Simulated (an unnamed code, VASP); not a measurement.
Given: the input of a run of the unnamed code on Ga2AsP.

Contents of input.yaml:

```yaml
crystal:
  lattice:
    - [1.9385506494, 1.1192227392, 6.3305344451]
    - [-1.9385506494, 1.1192227392, 6.3305344451]
    - [0.0, -2.2384454784, 6.3305344451]
  atoms:
    - { symbol: As, position: [0.87506653, 0.87506653, 0.87506653] }
    - { symbol: Ga, position: [0.49750896, 0.49750896, 0.49750896] }
    - { symbol: Ga, position: [0.0024443, 0.0024443, 0.0024443] }
    - { symbol: P, position: [0.37498022, 0.37498022, 0.37498022] }
hamiltonian:
  xc: pbe
  pseudopotentials: { kind: paw }
kpoints:
  mp_grid: { grid: [8, 8, 8] }
scf:
  occupations: { method: fermi_dirac, width: 0.05 }
output:
  forces: true
  stress: true
  eigenvalues: true
```

Potentials or basis: unnamed-code PAW.

Run with:

```sh
$ dft run input.yaml --threads 2 --pin off --max-ram 5120MiB --backend cpu --events-out ev --progress --plain --runs-dir out
```

Question: Translate it to VASP 6.6.1. Potentials there: VASP PAW PBE potentials, release 64 (As, Ga_d, P).

Answer: As run (the cutoff follows the program's own potentials):

Contents of INCAR:

```
PREC     = Accurate       # precision mode
ENCUT    = 520            # plane-wave cutoff, eV
EDIFF    = 1E-7           # SCF threshold, eV
ISMEAR   = -1             # smearing method
SIGMA    = 0.05           # smearing width, eV
LREAL    = F              # projectors in reciprocal space
LASPH    = T              # aspherical terms in the spheres
NELM     = 100            # most SCF steps
ALGO     = Normal         # electronic algorithm
ISIF     = 2              # what is computed and relaxed
LWAVE    = F              # write WAVECAR
LCHARG   = F              # write CHGCAR
GGA      = PE             # functional
NBANDS   = 26             # bands
```

KPOINTS

```
regular mesh
0
Gamma
  8 8 8
```

File POSCAR:

```
Ga2AsP
1.0
    1.9385506494      1.1192227392      6.3305344451
   -1.9385506494      1.1192227392      6.3305344451
    0.0000000000     -2.2384454784      6.3305344451
As Ga P
1 2 1
Direct
    0.8750665300      0.8750665300      0.8750665300
    0.4975089600      0.4975089600      0.4975089600
    0.0024443000      0.0024443000      0.0024443000
    0.3749802200      0.3749802200      0.3749802200
```

Potentials or basis: VASP PAW PBE potentials, release 64 (As, Ga_d, P).

Run with:

```sh
$ cat potpaw_PBE.64/As/POTCAR potpaw_PBE.64/Ga_d/POTCAR potpaw_PBE.64/P/POTCAR > POTCAR
$ mpirun -np 1 vasp_std > vasp.out
```

Both were run:

|  | VASP | unnamed code | unnamed code less VASP |
| --- | --- | --- | --- |
| gap on the k mesh at the Fermi level (eV) | 1.24 | 1.25 | +0.007 |
| least direct gap on the mesh (eV) | 1.24 | 1.25 | +0.007 |
| pressure (GPa) | 6.3 | 6.3 | -0.09 |
| largest component of the traceless stress (GPa) | 0.05 | 0.05 | +0.005 |
| rms of the force components (eV/Å) | 0.038 | 0.034 | -0.0045 |

Atom by atom the forces differ by 0.008 eV/Å (rms over components). The two sets of potentials don't hold the same shells in valence.

A k mesh can miss the band edges.

How long it took:

- unnamed code: 5.6 s of wall time on 2 threads of an Arm Neoverse V2, started by `dft run input.yaml --threads 2 --pin off --max-ram 5120MiB --backend cpu --events-out ev --progress --plain --runs-dir out`.

Each run was timed once on a shared host, so it is rough. A time includes anything else that the run computed. The unnamed code was a development build. These times show the scale of the cost.
